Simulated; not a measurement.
**AgI: response to strain**

AgI is deformed so: zz strain of +3 %. What stress and forces result, by LAPW, PAW and all-electron datasets made for the crystal?

Method: DFT PBE, scalar-relativistic.

### 1 The starting structure

The structure is tetragonal, space group P4/nmm (No. 129). Conventional cell: a = 4.580 Å, b = 4.580 Å, c = 6.000 Å, α = 90.00°, β = 90.00°, γ = 90.00°. Around Ag (site symmetry -4m2) lie 4 I at 2.91 Å and 4 Ag at 3.24 Å. I (site symmetry 4mm) is surrounded by 4 Ag at 2.91 Å.

Coordinates:

```cif
data_structure
_symmetry_space_group_name_H-M 'P4/nmm:1'
_symmetry_Int_Tables_number 129
_cell_length_a 4.5800
_cell_length_b 4.5800
_cell_length_c 6.0000
_cell_angle_alpha 90.000
_cell_angle_beta 90.000
_cell_angle_gamma 90.000
_cell_volume 125.86
loop_
_atom_site_label
_atom_site_type_symbol
_atom_site_symmetry_multiplicity
_atom_site_Wyckoff_symbol
_atom_site_fract_x
_atom_site_fract_y
_atom_site_fract_z
_atom_site_occupancy
Ag1 Ag 2 a 0.00000 0.00000 0.00000 1
I1 I 2 c 0.50000 0.00000 0.30000 1
```

The file gives the conventional cell by its symmetry; the runs use the cell typed in the input.

Atoms are numbered in the order of the input: Ag1, Ag2, I3, I4.

### 2 The deformed structure

Space group P4/nmm before, P4/nmm after.

### 3 Full-potential LAPW

Input file input.yaml:

```yaml
crystal:
  lattice:
    - [4.58, 0.0, 0.0]
    - [0.0, 4.58, 0.0]
    - [0.0, 0.0, 6.18]
  atoms:
    - { symbol: Ag, position: [0.0, 0.0, 0.0] }
    - { symbol: Ag, position: [0.5, 0.5, 0.0] }
    - { symbol: I, position: [0.5, 0.0, 0.3] }
    - { symbol: I, position: [0.0, 0.5, 0.7] }
kpoints:
  mp_grid: { grid: [5, 5, 4] }
  band_path:
    path:
      - [0.0, 0.0, 0.0]
      - [0.0, 0.5, 0.0]
      - [0.5, 0.5, 0.0]
      - [0.0, 0.0, 0.0]
      - [0.0, 0.0, 0.5]
      - [0.0, 0.5, 0.5]
      - [0.5, 0.5, 0.5]
      - [0.0, 0.0, 0.5]
      - [0.0, 0.5, 0.0]
    npoints: 5
scf:
  occupations: { method: fermi_dirac, width: 0.01 }
hamiltonian:
  xc: pbe
  pseudopotentials: { kind: all_electron, lapw: { basis_error: 0.001 } }
output:
  forces: true
  stress: true
  eigenvalues: true
```

Run with:

```sh
> dft run input.yaml --threads 1 --pin off --max-ram 4096MiB --backend cpu --events-out ev --progress --plain --runs-dir out
```

What it wrote:

```text
LAPW: plane waves up to 7.614 Å⁻¹, error target 1.0e-3 eV per atom; small_component_spin mean_spin; Ag in spheres of 1.498 Å, 19 of its electrons in bands, Dirac shells []; I in spheres of 1.448 Å, 25 of its electrons in bands, Dirac shells []
Engine: dft
Pseudopotentials: kind: all_electron
Pseudopotential: Ag, LAPW, valence charge 19, Koelling and Harmon's equation, gaussian nucleus
Pseudopotential: I, LAPW, valence charge 25, Koelling and Harmon's equation, gaussian nucleus
Functional definition: PBE
  parameter kappa = 0.804
  parameter beta = 0.06672455060314922
  exchange = pbe_x(kappa = kappa, mu = beta*pi^2/3)
  correlation = pbe_c(beta = beta)
Crystal: 4 atoms, lattice volume = 129.634 Å³
Basis set: ecut = 220.87056190186513 eV, 975 PW (Γ), exchange–correlation at level 2
Bands: 53, of which v1, the nominal top of the filled ones, is band 44 counted from 1 (43 counted from 0)
Symmetry: 16 space group operations
Space group: P4/nmm (ITA 129), of the structure as read, at distance tolerance 5.1e-5 Å
k-points: 18 of 100
Non-local potential: Ag, projectors of the file, none
Non-local potential: I, projectors of the file, none
Initial density: superposition of atomic densities (chi_scale 0.1, normalization cell, long waves kept (reshape's long-wave potential 0.13 eV rms))
Initial wavefunctions: plane waves of lowest kinetic energy (no species holds an atomic orbital)
Functional: x = pbe(κ = 0.804, μ = 0.2195149727645171), c = pbe(β = 0.06672455060314922)
iter 1 solved again at ethr=3.78e-4 eV; its pass at ethr=1.00e-1 eV (dr2=3.33e-1 eV) is discarded
SCF iter   1: F=—  HF=-676597.509132 eV  |F-HF|=—  |Δ(HF+E_count)|=         —  Δρ=1.07e-2  dr2=3.34e-1  ethr=3.78e-4  ⟨swp⟩=2.9  Hψ=6177  notcnv=0
preconditioner: auto → Resta (q_TF=auto, 2.558 Å⁻¹)  ε∞=5.1  [insulator: Δε(μ)=1.208 eV  Ē_g=9.645 eV  σ=0.010 eV  W_gap=1.00  n_scr=36 (ndim 8)  ℏωp=19.6 eV  f_vac=0.194  D(μ)=0.00/eV (n_scr^D=0)  ε∞_Penn≈5.1]
SCF iter   2: F=—  HF=-676597.334586 eV  |F-HF|=—  |Δ(HF+E_count)|=   1.75e-1  Δρ=4.52e-3  dr2=5.25e-2  ethr=3.78e-4  ⟨swp⟩=3.0  Hψ=3063  notcnv=0
SCF iter   3: F=—  HF=-676597.298883 eV  |F-HF|=—  |Δ(HF+E_count)|=   3.57e-2  Δρ=4.03e-3  dr2=3.95e-2  ethr=5.96e-5  ⟨swp⟩=2.2  Hψ=2941  notcnv=0
SCF iter   4: F=—  HF=-676597.294940 eV  |F-HF|=—  |Δ(HF+E_count)|=         —  Δρ=1.40e-3  dr2=5.36e-3  ethr=4.49e-5  ⟨swp⟩=2.0  Hψ=2934  notcnv=0
the basis was enlarged: its passes take 66.1 KiB over the memory plan, 1 of 1 planned eigensolver slots
iter 5 solved again at ethr=2.61e-7 eV; its pass at ethr=6.09e-6 eV (dr2=2.29e-4 eV) is discarded
SCF iter   5: F=—  HF=-676597.295407 eV  |F-HF|=—  |Δ(HF+E_count)|=   4.67e-4  Δρ=2.80e-4  dr2=2.29e-4  ethr=2.61e-7  ⟨swp⟩=2.0  Hψ=4878  notcnv=0
SCF iter   6: F=—  HF=-676597.295600 eV  |F-HF|=—  |Δ(HF+E_count)|=   1.93e-4  Δρ=1.32e-4  dr2=4.69e-5  ethr=2.60e-7  ⟨swp⟩=3.0  Hψ=2911  notcnv=0
SCF iter   7: F=—  HF=-676597.295652 eV  |F-HF|=—  |Δ(HF+E_count)|=   5.25e-5  Δρ=4.29e-5  dr2=5.38e-6  ethr=5.33e-8  ⟨swp⟩=3.0  Hψ=2924  notcnv=0
SCF iter   8: F=—  HF=-676597.295666 eV  |F-HF|=—  |Δ(HF+E_count)|=   1.41e-5  Δρ=1.78e-5  dr2=1.24e-6  ethr=6.12e-9  ⟨swp⟩=3.0  Hψ=2994  notcnv=0
SCF iter   9: F=-676597.295668 eV  HF=-676597.295668 eV  |F-HF|=8.18e-8  |Δ(HF+E_count)|=   1.36e-6  Δρ=5.16e-6  dr2=7.47e-8  ethr=1.41e-9  ⟨swp⟩=3.0  Hψ=2950  notcnv=0
SCF 1 converged in 9 iterations: F = -676597.295668 eV  dr2 = 7.47e-8
NSCF: frozen V_eff on 41 k-points
SCF converged after 9 iterations
Free energy (F): -676597.295668 eV
Harris-Foulkes:  -676597.295668 eV  (|F-HF|=8.18e-8)
Internal energy: -676597.295668 eV  (E = F + TS)
E sigma→0 (E₀):  -676597.295668 eV
Fermi energy:    9.372427 eV
--- Per-component energies (eV) ---
  E_band       = -3432.404088
  E_kinetic    = 712381.324159
  E_xc         = -18014.154024
  E_electrostatic = -1370964.465803  (all electrons and nuclei)
  E_smearing   = -0.000000  (= −TS)
  E_closure    = 0.000000  (closes the sum)
  E_atoms      = -676587.926139  (free atoms, spherical and without spin; not in F)
  Σ components = -676597.295668   (vs F -676597.295668, Δ=0.00e0)
  Basis errors (estimates in eV, not in F): energy 4.3e-4 per atom: plane waves 3.9e-4 (2.2e-4 summed), levels above the bands 0.0e0, relativity 6.9e-8, radial functions 4.0e-5, core shells 1.7e-7; eigenvalues (radial functions only) 1.4e-6; not estimated: angular momenta, meshes, grids; target (lapw.basis_error) 1.0e-3; muffin-tin radii Ag 1.498 Å, I 1.448 Å
--- Forces (eV/Å), atoms counted from 1 ---
  atom   1  Ag    -0.00000000     0.00000000     0.00000000
  atom   2  Ag     0.00000000     0.00000000     0.00000000
  atom   3  I      0.00000000     0.00000000    -0.38887763
  atom   4  I     -0.00000000     0.00000000     0.38887763
  max |Σ_I F_I| component: 0.00e0 eV/Å
--- Stress (GPa, compression-positive) ---
       -0.402217       0.000000      -0.000000
        0.000000      -0.402217       0.000000
       -0.000000       0.000000      -0.305024
  P = ⅓ Tr σ = -0.3698 GPa (-3.698 kbar)
--- Band table (eV; the first three rows and the last of 18) ---
  k-point 0: bands = ["-166.0872", "-166.0872", "-113.1031", "-113.1031", "-113.0647", "-113.0647", "-113.0647", "-113.0647", "-81.8183", "-81.8163", "-45.3452", "-45.3452", "-45.3257", "-45.3257", "-45.3168", "-45.3134", "-35.8864", "-35.8862", "-35.8772", "-35.8772", "-35.8766", "-35.8766", "-35.8452", "-35.8448", "-35.8440", "-35.8435", "-3.8428", "-3.2727", "4.1617", "4.6896", "4.7816", "4.7816", "4.9279", "5.4582", "5.4582", "5.9337", "6.0947", "6.1582", "6.5624", "6.9775", "6.9775", "7.9895", "8.7184", "8.7184", "10.0195", "12.3009", "12.9406", "14.0111", "14.0111", "15.0108", "17.6265", "17.7810", "18.6928"]
  k-point 1: bands = ["-166.0872", "-166.0872", "-113.1031", "-113.1031", "-113.0647", "-113.0647", "-113.0647", "-113.0647", "-81.8183", "-81.8163", "-45.3452", "-45.3452", "-45.3257", "-45.3257", "-45.3168", "-45.3134", "-35.8864", "-35.8862", "-35.8772", "-35.8772", "-35.8766", "-35.8766", "-35.8451", "-35.8449", "-35.8440", "-35.8435", "-3.7761", "-3.3482", "4.2109", "4.6104", "4.7121", "4.7121", "4.9282", "5.5173", "5.5173", "5.9426", "6.1170", "6.1581", "6.5624", "7.1727", "7.1727", "7.7237", "8.4482", "8.4482", "10.7856", "12.4552", "13.0194", "14.2492", "14.2717", "14.2717", "16.3937", "18.1758", "18.1758"]
  k-point 2: bands = ["-166.0872", "-166.0872", "-113.1031", "-113.1031", "-113.0647", "-113.0647", "-113.0647", "-113.0647", "-81.8183", "-81.8163", "-45.3452", "-45.3452", "-45.3257", "-45.3257", "-45.3168", "-45.3134", "-35.8864", "-35.8862", "-35.8772", "-35.8772", "-35.8765", "-35.8765", "-35.8451", "-35.8449", "-35.8440", "-35.8435", "-3.6684", "-3.4647", "4.3082", "4.4841", "4.6543", "4.6543", "4.9284", "5.5625", "5.5625", "5.9515", "6.1260", "6.1581", "6.5624", "7.5160", "7.5160", "7.5571", "8.0372", "8.0372", "11.8367", "12.7303", "12.7861", "13.5798", "14.5880", "14.5880", "15.4023", "17.4119", "17.4119"]
  k-point 17: bands = ["-166.0872", "-166.0872", "-113.1031", "-113.1031", "-113.0647", "-113.0647", "-113.0647", "-113.0647", "-81.8174", "-81.8172", "-45.3468", "-45.3450", "-45.3261", "-45.3243", "-45.3153", "-45.3149", "-35.8862", "-35.8862", "-35.8772", "-35.8772", "-35.8767", "-35.8766", "-35.8448", "-35.8448", "-35.8438", "-35.8438", "-3.3958", "-3.3733", "4.5682", "4.7467", "5.0636", "5.1347", "5.1437", "5.2492", "5.5009", "5.5187", "5.8789", "5.9693", "6.0747", "6.1584", "6.5424", "7.0926", "7.2171", "7.7026", "12.5783", "13.0742", "13.3364", "14.0441", "15.9654", "16.2597", "16.2801", "16.8478", "17.7000"]
```

Wall time 46 s (1 thread of Arm Neoverse V1, shared host); peak memory 0.41 GiB.

This run gives: pressure -0.37 GPa; gap 1.30 eV, direct at Γ; largest force 0.389 eV/Å.

### 4 PAW with frozen cores

Input file input.yaml:

```yaml
crystal:
  lattice:
    - [4.58, 0.0, 0.0]
    - [0.0, 4.58, 0.0]
    - [0.0, 0.0, 6.18]
  atoms:
    - { symbol: Ag, position: [0.0, 0.0, 0.0] }
    - { symbol: Ag, position: [0.5, 0.5, 0.0] }
    - { symbol: I, position: [0.5, 0.0, 0.3] }
    - { symbol: I, position: [0.0, 0.5, 0.7] }
kpoints:
  mp_grid: { grid: [5, 5, 4] }
scf:
  occupations: { method: fermi_dirac, width: 0.01 }
hamiltonian:
  xc: pbe
  pseudopotentials: { kind: paw }
output:
  forces: true
  stress: true
  eigenvalues: true
  efg: { contact_densities: true }
```

Run with:

```sh
> dft run input.yaml --threads 1 --pin off --max-ram 4096MiB --backend cpu --events-out ev --progress --plain --runs-dir out
```

What it wrote:

```text
Ag, I: output.efg is read without spin–orbit coupling, which moves field gradients at and beside such atoms by some per cent and up to a factor of two; PAW files take it under magnetization.noncollinear and magnetization.spin_orbit
Engine: dft
Pseudopotentials: kind: paw
Pseudopotential: Ag, paw, valence charge 19, recommended cutoff 420 eV (normal)
Pseudopotential: I, paw, valence charge 17, recommended cutoff 420 eV (normal)
Functional definition: PBE
  parameter kappa = 0.804
  parameter beta = 0.06672455060314922
  exchange = pbe_x(kappa = kappa, mu = beta*pi^2/3)
  correlation = pbe_c(beta = beta)
Crystal: 4 atoms, lattice volume = 129.634 Å³
Basis set: ecut = 420 eV, 2517 PW (Γ), exchange–correlation on 64×64×90 points (8 copies of the dense FFT grid, shifted against one another)
Bands: 44, of which v1, the nominal top of the filled ones, is band 36 counted from 1 (35 counted from 0)
Symmetry: 16 space group operations
Space group: P4/nmm (ITA 129), of the structure as read, at distance tolerance 5.1e-5 Å
k-points: 18 of 100
Non-local potential: Ag, projectors of the file, l = 0: 3, l = 1: 2, l = 2: 2, l = 3: 1
Non-local potential: I, projectors of the file, l = 0: 2, l = 1: 2, l = 2: 2, l = 3: 2
PAW form: soft (Blöchl's): semilocal exchange-correlation on the pseudo side does not see the compensation charge
PAW one-centre angular grid: Ag, 590 points (default); XC on 64 Gauss nodes
PAW one-centre angular grid: I, 590 points (default); XC on 64 Gauss nodes
Initial density: superposition of atomic densities (neutral atoms: chi_scale 0, normalization atom), corrected by the library's trained network
Initial wavefunctions: pseudopotential atomic-orbital guess
Functional: x = pbe(κ = 0.804, μ = 0.2195149727645171), c = pbe(β = 0.06672455060314922)
SCF iter   1: F=—  HF=-30207.846907 eV  |F-HF|=—  |Δ(HF+E_count)|=         —  Δρ=6.83e-4  dr2=4.69e-4  ethr=1.77e-3  ⟨swp⟩=8.2  Hψ=3459  notcnv=0
preconditioner: auto → Resta (q_TF=auto, 2.474 Å⁻¹)  ε∞=5.2  [insulator: Δε(μ)=1.297 eV  Ē_g=9.593 eV  σ=0.010 eV  W_gap=1.00  n_scr=36 (ndim 8)  ℏωp=19.6 eV  f_vac=0.154  D(μ)=0.00/eV (n_scr^D=0)  ε∞_Penn≈5.2]
SCF iter   2: F=—  HF=-30207.847948 eV  |F-HF|=—  |Δ(HF+E_count)|=   1.04e-3  Δρ=4.50e-4  dr2=3.28e-4  ethr=6.51e-7  ⟨swp⟩=2.9  Hψ=1921  notcnv=0  defer=44
SCF iter   3: F=—  HF=-30207.848136 eV  |F-HF|=—  |Δ(HF+E_count)|=   1.88e-4  Δρ=1.83e-4  dr2=3.89e-5  ethr=4.56e-7  ⟨swp⟩=2.0  Hψ=1138  notcnv=0  defer=26
automatic band count: iteration 3 solves 43 bands in place of 44: the levels show a gap, and the empty bands left out lie too high to hold charge; the band table lists the bands solved (type scf.n_extra_bands for more)
SCF iter   4: F=—  HF=-30207.848218 eV  |F-HF|=—  |Δ(HF+E_count)|=   8.23e-5  Δρ=4.56e-5  dr2=1.97e-6  ethr=5.40e-8  ⟨swp⟩=2.0  Hψ=1158  notcnv=0  defer=26
SCF iter   5: F=—  HF=-30207.848222 eV  |F-HF|=—  |Δ(HF+E_count)|=   4.09e-6  Δρ=2.25e-5  dr2=7.24e-7  ethr=2.74e-9  ⟨swp⟩=2.0  Hψ=1252  notcnv=0  defer=26
SCF iter   6: F=-30207.848223 eV  HF=-30207.848223 eV  |F-HF|=2.62e-8  |Δ(HF+E_count)|=   3.55e-7  Δρ=4.25e-6  dr2=2.94e-8  ethr=1.39e-10  ⟨swp⟩=7.8  Hψ=3765  notcnv=0
SCF 1 converged in 6 iterations: F = -30207.848223 eV  dr2 = 2.94e-8
SCF converged after 6 iterations
Free energy (F): -30207.848223 eV
Harris-Foulkes:  -30207.848223 eV  (|F-HF|=2.62e-8)
Internal energy: -30207.848223 eV  (E = F + TS)
E sigma→0 (E₀):  -30207.848223 eV
Fermi energy:    7.995278 eV
--- Per-component energies (eV) ---
  E_band       = -1510.174627
  E_kinetic    = 1431.697266
  E_local      = -11067.221278  (includes V_loc(G=0)·N_el)
  E_nonlocal   = -16.935058
  E_hartree    = 5263.387932
  E_xc         = -622.423528
  E_vxc        = -722.230113  (∫ρ·V_xc dr)
  E_paw        = -17440.655449  (= ΣΔE_a)
  E_vpaw       = -1662.253685  (= ΣTr[D̂ρ^β])
  E_aug_tail   = 0.000652  (compensation charges beyond the density's cutoff)
  E_ewald      = -7755.698759
  E_smearing   = -0.000000  (= −TS)
  E_closure    = -0.000000  (closes the sum)
  Σ components = -30207.848223   (vs F -30207.848223, Δ=0.00e0)
--- Forces (eV/Å), atoms counted from 1 ---
  atom   1  Ag    -0.00000000     0.00000000     0.00000000
  atom   2  Ag     0.00000000     0.00000000    -0.00000000
  atom   3  I      0.00000000     0.00000000    -0.38971103
  atom   4  I      0.00000000     0.00000000     0.38971103
  max |Σ_I F_I| component: 1.11e-16 eV/Å
--- Stress (GPa, compression-positive) ---
       -0.409964       0.000000      -0.000000
        0.000000      -0.409964       0.000000
       -0.000000       0.000000      -0.313273
  P = ⅓ Tr σ = -0.3777 GPa (-3.777 kbar)
--- PAW observables at the nuclei: V_zz in 10²¹ V/m², potentials from the cell's mean, atoms counted from 1 ---
  atom   1  Ag V_zz =    -0.922074   η = 0.0000   by run symmetry: allowed
            electrostatic potential = -7474.464454 V   contact ρ = 948368.516000 e/Å³
  atom   2  Ag V_zz =    -0.922074   η = 0.0000   by run symmetry: allowed
            electrostatic potential = -7474.464454 V   contact ρ = 948368.516000 e/Å³
  atom   3  I  V_zz =   +13.851533   η = 0.0000   by run symmetry: allowed
            electrostatic potential = -8888.323039 V   contact ρ = 1603938.456085 e/Å³
  atom   4  I  V_zz =   +13.851533   η = 0.0000   by run symmetry: allowed
            electrostatic potential = -8888.323039 V   contact ρ = 1603938.456085 e/Å³
--- Band table (eV; the first three rows and the last of 18) ---
  k-point 0: bands = ["-83.1898", "-83.1878", "-46.7197", "-46.7197", "-46.7001", "-46.7001", "-46.6898", "-46.6864", "-37.2648", "-37.2645", "-37.2541", "-37.2541", "-37.2535", "-37.2535", "-37.2183", "-37.2179", "-37.2172", "-37.2166", "-5.2193", "-4.6492", "2.7843", "3.3125", "3.4051", "3.4051", "3.5511", "4.0816", "4.0816", "4.5580", "4.7184", "4.7814", "5.1858", "5.6008", "5.6008", "6.6116", "7.3419", "7.3419", "8.6417", "10.9234", "11.5628", "12.6328", "12.6328", "13.6329", "16.2486"]
  k-point 1: bands = ["-83.1898", "-83.1878", "-46.7197", "-46.7197", "-46.7001", "-46.7001", "-46.6898", "-46.6864", "-37.2648", "-37.2645", "-37.2541", "-37.2541", "-37.2535", "-37.2535", "-37.2182", "-37.2180", "-37.2172", "-37.2166", "-5.1526", "-4.7248", "2.8336", "3.2333", "3.3356", "3.3356", "3.5513", "4.1408", "4.1408", "4.5669", "4.7406", "4.7814", "5.1858", "5.7959", "5.7959", "6.3458", "7.0716", "7.0716", "9.4077", "11.0778", "11.6415", "12.8714", "12.8935", "12.8935", "15.0167"]
  k-point 2: bands = ["-83.1898", "-83.1878", "-46.7197", "-46.7197", "-46.7001", "-46.7001", "-46.6898", "-46.6864", "-37.2648", "-37.2645", "-37.2541", "-37.2541", "-37.2535", "-37.2535", "-37.2182", "-37.2181", "-37.2172", "-37.2166", "-5.0449", "-4.8413", "2.9308", "3.1071", "3.2778", "3.2778", "3.5516", "4.1861", "4.1861", "4.5759", "4.7496", "4.7814", "5.1858", "6.1391", "6.1391", "6.1791", "6.6607", "6.6607", "10.4583", "11.3528", "11.4085", "12.2021", "13.2099", "13.2099", "14.0256"]
  k-point 17: bands = ["-83.1889", "-83.1887", "-46.7213", "-46.7194", "-46.7006", "-46.6987", "-46.6883", "-46.6879", "-37.2646", "-37.2645", "-37.2542", "-37.2541", "-37.2536", "-37.2536", "-37.2179", "-37.2179", "-37.2170", "-37.2169", "-4.7723", "-4.7498", "3.1909", "3.3695", "3.6867", "3.7577", "3.7671", "3.8721", "4.1250", "4.1426", "4.5025", "4.5933", "4.6977", "4.7812", "5.1657", "5.7149", "5.8406", "6.3255", "11.2008", "11.6970", "11.9581", "12.6662", "14.5891", "14.8833", "14.9026"]
```

Run time: 8 s. Hardware: 1 thread of Arm Neoverse V1, shared host; peak memory 0.45 GiB.

This run gives: pressure -0.38 GPa; gap on the k mesh 1.30 eV; largest force 0.390 eV/Å; Vzz Ag1 -0.92 (η = 0.00), I3 13.85 (η = 0.00) (10²¹ V/m²).

[end of part 1 of 2]
